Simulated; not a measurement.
# LaBi (Fm-3m): equation of state

How stiff is LaBi in PBE, and what volume does it want? The cell is scaled to several volumes.

Program: an electronic-structure code. These are calculated values, not measurements. Logs are shortened: lines on timing, memory, paths and dates and some standing lists are left out, and cuts for length are marked.

**The experiment to reproduce.**

From “Tuning the electronic and the crystalline structure of LaBi by pressure”, 2016, arxiv:1607.03560, for a powder of LaBi: bulk modulus 52 ± 1 GPa.

How close the calculation comes is told below.

### 1 The crystal as given

It takes space group Fm-3m (No. 225, cubic). The conventional cell has a = 6.565 Å, b = 6.565 Å, c = 6.565 Å, α = 90.00°, β = 90.00°, γ = 90.00°. Around Bi (site symmetry m-3m) lie 6 La at 3.28 Å. La (site symmetry m-3m) is surrounded by 6 Bi at 3.28 Å.

### 2 Single point, PBE, 33.25 Å³/atom (volume scaled by 0.94)

Contents of input.yaml:

```yaml
crystal:
  lattice:
    - [0.0, 3.2154914019, 3.2154914019]
    - [3.2154914019, 0.0, 3.2154914019]
    - [3.2154914019, 3.2154914019, 0.0]
  atoms:
    - { symbol: Bi, position: [0.5, 0.5, 0.5] }
    - { symbol: La, position: [0.0, 0.0, 0.0] }
hamiltonian:
  xc: pbe
  pseudopotentials: { kind: paw }
kpoints:
  mp_grid: { grid: [7, 7, 7] }
scf:
  occupations: { method: fermi_dirac, width: 0.05 }
output:
  forces: true
  stress: true
  eigenvalues: true
  write_density: true
  write_potential: true
  elf: true
  volumetric_format: npy
```

Potentials or basis: built-in PAW.

On the command line:

```sh
> dft run input.yaml --threads 2 --pin off --max-ram 5120MiB --backend cpu --events-out ev --progress --plain --runs-dir out
```

Standard output:

```text
Warning: RAYON_NUM_THREADS=2 ignored (pool sized by the plan → 2); use --threads N
Engine: dft, aarch64-unknown-linux-gnu
Pseudopotentials: kind: paw
Pseudopotential: Bi, paw, valence charge 15, recommended cutoff 420 eV (normal), Bi.paw
Pseudopotential: La, paw, valence charge 11, recommended cutoff 420 eV (normal), La.paw
Functional definition: PBE
  parameter kappa = 0.804
  parameter beta = 0.06672455060314922
  exchange = pbe_x(kappa = kappa, mu = beta*pi^2/3)
  correlation = pbe_c(beta = beta)
Crystal: 2 atoms, lattice volume = 66.492 Å³
Basis set: ecut = 420 eV, 1291 PW (Γ), exchange–correlation on 64×64×64 points (8 copies of the dense FFT grid, shifted against one another)
Bands: 17, of which v1, the nominal top of the filled ones, is band 13 counted from 1 (12 counted from 0)
Symmetry: 48 space group operations
Space group: Fm-3m (ITA 225), of the structure as read, at distance tolerance 4.1e-5 Å
k-points: 20 of 343
Non-local potential: Bi, projectors of the file, l = 0: 2, l = 1: 2, l = 2: 2, l = 3: 2
Non-local potential: La, projectors of the file, l = 0: 3, l = 1: 2, l = 2: 2, l = 3: 3
PAW form: soft (Blöchl's): semilocal exchange-correlation on the pseudo side does not see the compensation charge
PAW one-centre angular grid: Bi, 590 points (default); XC on 64 Gauss nodes
PAW one-centre angular grid: La, 590 points (default); XC on 64 Gauss nodes
Initial density: superposition of atomic densities (neutral atoms: chi_scale 0, normalization atom), corrected by the library's trained network
Initial wavefunctions: pseudopotential atomic-orbital guess
Functional: x = pbe(κ = 0.804, μ = 0.2195149727645171), c = pbe(β = 0.06672455060314922)
SCF iter   1: F=—  HF=-18648.644055 eV  |F-HF|=—  |Δ(HF+E_count)|=         —  Δρ=1.77e-3  dr2=4.21e-3  ethr=1.77e-3  ⟨swp⟩=4.2  Hψ=1454  notcnv=0
preconditioner: auto → none  [insulator: Δε(μ)=0.178 eV  Ē_g=16.248 eV  σ=0.050 eV  W_gap=0.67  n_scr=14 (ndim 8)  ℏωp=22.3 eV  f_vac=0.000  D(μ)=0.36/eV (n_scr^D=0)  ε∞_Penn≈2.9]
SCF iter   2: F=—  HF=-18648.643705 eV  |F-HF|=—  |Δ(HF+E_count)|=   3.50e-4  Δρ=8.41e-4  dr2=9.99e-4  ethr=1.62e-5  ⟨swp⟩=2.1  Hψ=847  notcnv=0
SCF iter   3: F=—  HF=-18648.643461 eV  |F-HF|=—  |Δ(HF+E_count)|=   2.44e-4  Δρ=3.34e-4  dr2=5.98e-5  ethr=3.84e-6  ⟨swp⟩=2.9  Hψ=683  notcnv=0
SCF iter   4: F=—  HF=-18648.643529 eV  |F-HF|=—  |Δ(HF+E_count)|=   6.80e-5  Δρ=6.75e-5  dr2=1.63e-6  ethr=2.30e-7  ⟨swp⟩=2.2  Hψ=509  notcnv=0
SCF iter   5: F=—  HF=-18648.643531 eV  |F-HF|=—  |Δ(HF+E_count)|=   2.18e-6  Δρ=1.93e-5  dr2=1.25e-7  ethr=6.27e-9  ⟨swp⟩=2.0  Hψ=580  notcnv=0
SCF iter   6: F=-18648.643531 eV  HF=-18648.643531 eV  |F-HF|=2.70e-9  |Δ(HF+E_count)|=   2.90e-7  Δρ=2.16e-6  dr2=1.20e-9  ethr=3.85e-10  ⟨swp⟩=10.3  Hψ=2647  notcnv=0
SCF 1 converged in 6 iterations: F = -18648.643531 eV  dr2 = 1.20e-9
SCF converged after 6 iterations
Free energy (F): -18648.643531 eV
Harris-Foulkes:  -18648.643531 eV  (|F-HF|=2.70e-9)
Internal energy: -18648.640475 eV  (E = F + TS)
E sigma→0 (E₀):  -18648.642003 eV
Entropy (-TS):   -0.003056 eV (-1.528 meV/atom)
Fermi energy:    11.071383 eV
--- Per-component energies (eV) ---
  E_band       = -120.134417
  E_kinetic    = 498.910660
  E_local      = -1871.468773  (includes V_loc(G=0)·N_el)
  E_nonlocal   = 653.010914
  E_hartree    = 621.369257
  E_xc         = -291.385862
  E_vxc        = -293.162580  (∫ρ·V_xc dr)
  E_paw        = -16080.456067  (= ΣΔE_a)
  E_vpaw       = -350.162532  (= ΣTr[D̂ρ^β])
  E_aug_tail   = -0.000444  (compensation charges beyond the density's cutoff)
  E_ewald      = -2178.620161
  E_smearing   = -0.003056  (= −TS)
  E_closure    = 0.000000  (closes the sum)
  Σ components = -18648.643531   (vs F -18648.643531, Δ=0.00e0)
--- Forces (eV/Å), atoms counted from 1 ---
  atom   1  Bi     0.00000000    -0.00000000    -0.00000000
  atom   2  La    -0.00000000     0.00000000     0.00000000
  max |Σ_I F_I| component: 1.41e-28 eV/Å
--- Stress (GPa, compression-positive) ---
        6.275825      -0.000000       0.000000
       -0.000000       6.275825       0.000000
        0.000000      -0.000000       6.275825
  P = ⅓ Tr σ = 6.2758 GPa (62.758 kbar)
--- Band table (eV; the first three rows and the last of 20) ---
  k-point 0: bands = ["-21.4010", "-10.6380", "-10.6380", "-10.5773", "-10.5773", "-10.5773", "-5.0576", "-5.0576", "-5.0576", "0.4971", "11.4121", "11.4121", "11.4121", "12.3539", "12.3539", "12.3539", "13.0098"]
  k-point 1: bands = ["-21.3966", "-10.6426", "-10.6426", "-10.5772", "-10.5758", "-10.5758", "-5.1519", "-5.0479", "-5.0479", "0.7204", "10.2573", "10.7605", "10.7605", "12.3886", "12.5779", "12.5779", "13.2116"]
  k-point 2: bands = ["-21.3867", "-10.6534", "-10.6534", "-10.5773", "-10.5723", "-10.5723", "-5.3469", "-5.0258", "-5.0258", "1.2406", "8.7307", "9.9023", "9.9023", "12.5260", "12.9670", "12.9670", "13.3618"]
  k-point 19: bands = ["-21.3740", "-10.6513", "-10.6256", "-10.5748", "-10.5708", "-10.5629", "-5.2806", "-5.2646", "-5.1249", "1.2881", "9.0400", "9.6020", "9.7936", "12.6048", "12.9752", "13.2408", "13.2743"]
```

Run time: 1.2 s. Hardware: 2 threads of Arm Neoverse V1, shared host; peak memory 0.35 GiB.

Results:

```
Free energy            : -18648.6435 eV
Pressure               : 6.3 GPa
Band gap on the k mesh : none (metal or under the smearing width)
```

Caveat: spin-orbit coupling is left out, which moves the levels of the heavy elements.

### 3 Single point, PBE, 33.95 Å³/atom (volume scaled by 0.96)

input.yaml, as its differences from that of step 2:

```diff
@@ -2,5 +2,5 @@
   lattice:
-    - [0.0, 3.2154914019, 3.2154914019]
-    - [3.2154914019, 0.0, 3.2154914019]
-    - [3.2154914019, 3.2154914019, 0.0]
+    - [0.0, 3.2381364536, 3.2381364536]
+    - [3.2381364536, 0.0, 3.2381364536]
+    - [3.2381364536, 3.2381364536, 0.0]
   atoms:
```

Potentials or basis: built-in PAW.

On the command line:

```sh
> dft run input.yaml --threads 2 --pin off --max-ram 5120MiB --backend cpu --events-out ev --progress --plain --runs-dir out
```

Wall time 1.2 s (2 threads of Arm Neoverse V1, shared host); peak memory 0.35 GiB.

It converged, with:

| Item | Value |
| --- | --- |
| Free energy | -18648.6923 eV |
| Pressure | 4.8 GPa |
| Band gap on the k mesh | none (metal or under the smearing width) |

Caveat: spin-orbit coupling is left out, which moves the levels of the heavy elements.

### 4 Single point, PBE, 34.66 Å³/atom (volume scaled by 0.98)

Contents of input.yaml:

```yaml
crystal:
  lattice:
    - [0.0, 3.2604691349, 3.2604691349]
    - [3.2604691349, 0.0, 3.2604691349]
    - [3.2604691349, 3.2604691349, 0.0]
  atoms:
    - { symbol: Bi, position: [0.5, 0.5, 0.5] }
    - { symbol: La, position: [0.0, 0.0, 0.0] }
hamiltonian:
  xc: pbe
  pseudopotentials: { kind: paw }
kpoints:
  mp_grid: { grid: [7, 7, 7] }
scf:
  occupations: { method: fermi_dirac, width: 0.05 }
output:
  forces: true
  stress: true
  eigenvalues: true
```

On the command line:

```sh
> dft run input.yaml --threads 2 --pin off --max-ram 5120MiB --backend cpu --events-out ev --progress --plain --runs-dir out
```

Run time: 1 s. Hardware: 2 threads of Arm Neoverse V1, shared host; peak memory 0.34 GiB.

It converged, with:

```
Free energy            : -18648.7288 eV
Pressure               : 3.5 GPa
Band gap on the k mesh : none (metal or under the smearing width)
```

Caveat: spin-orbit coupling is left out, which moves the levels of the heavy elements.

### 5 Single point, PBE, 35.37 Å³/atom

input.yaml, as its differences from that of step 4:

```diff
@@ -2,5 +2,5 @@
   lattice:
-    - [0.0, 3.2604691349, 3.2604691349]
-    - [3.2604691349, 0.0, 3.2604691349]
-    - [3.2604691349, 3.2604691349, 0.0]
+    - [0.0, 3.2825, 3.2825]
+    - [3.2825, 0.0, 3.2825]
+    - [3.2825, 3.2825, 0.0]
   atoms:
@@ -19 +19,5 @@
   eigenvalues: true
+  write_density: true
+  write_potential: true
+  elf: true
+  volumetric_format: npy
```

On the command line:

```sh
> dft run input.yaml --threads 2 --pin off --max-ram 5120MiB --backend cpu --events-out ev --progress --plain --runs-dir out
```

Wall time 1.3 s (2 threads of Arm Neoverse V1, shared host); peak memory 0.35 GiB.

The run converged. Its results:

```
Free energy            : -18648.7540 eV
Pressure               : 2.3 GPa
Band gap on the k mesh : none (metal or under the smearing width)
```

Caveat: spin-orbit coupling is left out, which moves the levels of the heavy elements.

### 6 Single point, PBE, 36.08 Å³/atom (volume scaled by 1.02)

Contents of input.yaml:

```yaml
crystal:
  lattice:
    - [0.0, 3.3042390441, 3.3042390441]
    - [3.3042390441, 0.0, 3.3042390441]
    - [3.3042390441, 3.3042390441, 0.0]
  atoms:
    - { symbol: Bi, position: [0.5, 0.5, 0.5] }
    - { symbol: La, position: [0.0, 0.0, 0.0] }
hamiltonian:
  xc: pbe
  pseudopotentials: { kind: paw }
kpoints:
  mp_grid: { grid: [7, 7, 7] }
scf:
  occupations: { method: fermi_dirac, width: 0.05 }
output:
  forces: true
  stress: true
  eigenvalues: true
```

Potentials or basis: built-in PAW.

On the command line:

```sh
> dft run input.yaml --threads 2 --pin off --max-ram 5120MiB --backend cpu --events-out ev --progress --plain --runs-dir out
```

Standard output:

```text
Warning: RAYON_NUM_THREADS=2 ignored (pool sized by the plan → 2); use --threads N
[... 9 set-up lines as earlier in the session ...]
Crystal: 2 atoms, lattice volume = 72.151 Å³
Basis set: ecut = 420 eV, 1411 PW (Γ), exchange–correlation on 64×64×64 points (8 copies of the dense FFT grid, shifted against one another)
Bands: 17, of which v1, the nominal top of the filled ones, is band 13 counted from 1 (12 counted from 0)
[... 1 set-up line as earlier in the session ...]
Space group: Fm-3m (ITA 225), of the structure as read, at distance tolerance 4.2e-5 Å
k-points: 20 of 343
[... 1 set-up line as earlier in the session ...]
[... 33 lines left out ...]
  E_aug_tail   = -0.000446  (compensation charges beyond the density's cutoff)
  E_ewald      = -2120.105204
  E_smearing   = -0.002646  (= −TS)
  E_closure    = 0.000000  (closes the sum)
  Σ components = -18648.769211   (vs F -18648.769211, Δ=0.00e0)
--- Forces (eV/Å), atoms counted from 1 ---
  atom   1  Bi     0.00000000    -0.00000000    -0.00000000
  atom   2  La    -0.00000000    -0.00000000    -0.00000000
  max |Σ_I F_I| component: 1.03e-28 eV/Å
--- Stress (GPa, compression-positive) ---
        1.187219      -0.000000       0.000000
       -0.000000       1.187219      -0.000000
        0.000000       0.000000       1.187219
  P = ⅓ Tr σ = 1.1872 GPa (11.872 kbar)
--- Band table (eV; the first three rows and the last of 20) ---
  k-point 0: bands = ["-22.7384", "-11.6410", "-11.6410", "-11.5921", "-11.5921", "-11.5921", "-6.3688", "-6.3688", "-6.3688", "-0.3755", "10.2650", "10.2650", "10.2650", "11.2621", "11.2621", "11.2621", "11.7249"]
  k-point 1: bands = ["-22.7356", "-11.6442", "-11.6442", "-11.5920", "-11.5911", "-11.5911", "-6.4321", "-6.3626", "-6.3626", "-0.2008", "9.1827", "9.6894", "9.6894", "11.2542", "11.4472", "11.4472", "11.8884"]
  k-point 2: bands = ["-22.7294", "-11.6515", "-11.6515", "-11.5919", "-11.5886", "-11.5886", "-6.5663", "-6.3487", "-6.3487", "0.2098", "7.7654", "8.9134", "8.9134", "11.3566", "11.7272", "11.7272", "11.9963"]
  k-point 19: bands = ["-22.7210", "-11.6500", "-11.6337", "-11.5903", "-11.5874", "-11.5821", "-6.5244", "-6.5165", "-6.4172", "0.2905", "8.0620", "8.5333", "8.7572", "11.4171", "11.7017", "11.8975", "11.9241"]
```

It took 1 s on 2 threads of Arm Neoverse V1, shared host; peak memory 0.35 GiB.

Results:

- Free energy: -18648.7692 eV
- Pressure: 1.2 GPa
- Band gap on the k mesh: none (metal or under the smearing width)

Caveat: spin-orbit coupling is left out, which moves the levels of the heavy elements.

### 7 Single point, PBE, 36.78 Å³/atom (volume scaled by 1.04)

input.yaml, as its differences from that of step 6:

```diff
@@ -2,5 +2,5 @@
   lattice:
-    - [0.0, 3.3042390441, 3.3042390441]
-    - [3.3042390441, 0.0, 3.3042390441]
-    - [3.3042390441, 3.3042390441, 0.0]
+    - [0.0, 3.325695743, 3.325695743]
+    - [3.325695743, 0.0, 3.325695743]
+    - [3.325695743, 3.325695743, 0.0]
   atoms:
```

On the command line:

```sh
> dft run input.yaml --threads 2 --pin off --max-ram 5120MiB --backend cpu --events-out ev --progress --plain --runs-dir out
```

It took 1.1 s on 2 threads of Arm Neoverse V1, shared host; peak memory 0.35 GiB.

Results (log left out):

- Free energy: -18648.7753 eV
- Pressure: 0.2 GPa
- Band gap on the k mesh: none (metal or under the smearing width)

Caveat: spin-orbit coupling is left out, which moves the levels of the heavy elements.

### 8 Single point, PBE, 37.49 Å³/atom (volume scaled by 1.06)

input.yaml, as its differences from that of step 7:

```diff
@@ -2,5 +2,5 @@
   lattice:
-    - [0.0, 3.325695743, 3.325695743]
-    - [3.325695743, 0.0, 3.325695743]
-    - [3.325695743, 3.325695743, 0.0]
+    - [0.0, 3.3468790896, 3.3468790896]
+    - [3.3468790896, 0.0, 3.3468790896]
+    - [3.3468790896, 3.3468790896, 0.0]
   atoms:
```

On the command line:

```sh
> dft run input.yaml --threads 2 --pin off --max-ram 5120MiB --backend cpu --events-out ev --progress --plain --runs-dir out
```

Wall time 1.1 s (2 threads of Arm Neoverse V1, shared host); peak memory 0.35 GiB.

It converged, with:

| Property | Result |
| --- | --- |
| Free energy | -18648.7732 eV |
| Pressure | -0.7 GPa |
| Band gap on the k mesh | none (metal or under the smearing width) |

Caveat: spin-orbit coupling is left out, which moves the levels of the heavy elements.

### 9 Equation of state, PBE

Potentials or basis: built-in PAW.

This step only gathers the single runs of the series.

Results:

* Equilibrium volume: 36.94 Å³/atom
* Bulk modulus: 47 GPa
* Pressure derivative of the bulk modulus: 4.3

Energy against volume, from the lowest point:
```
volume (Å³/atom)  energy (meV/atom)
          33.246              65.89
          33.954              41.48
          34.661              23.27
          35.368              10.64
          36.076               3.05
          36.783               0.00
          37.490               1.05
```

Caveat: spin-orbit coupling is left out, which moves the levels of the heavy elements. PBE usually gives volumes a little too large and moduli too small.

### 10 How close it comes

Step 9. A measured bulk modulus of LaBi is 52 GPa (powder; “Tuning the electronic and the crystalline structure of LaBi by pressure”, 2016, arxiv:1607.03560); the calculated 47 GPa misses it by -8.8 %. The fit is for a static lattice scaled at fixed shape and fixed fractional positions.
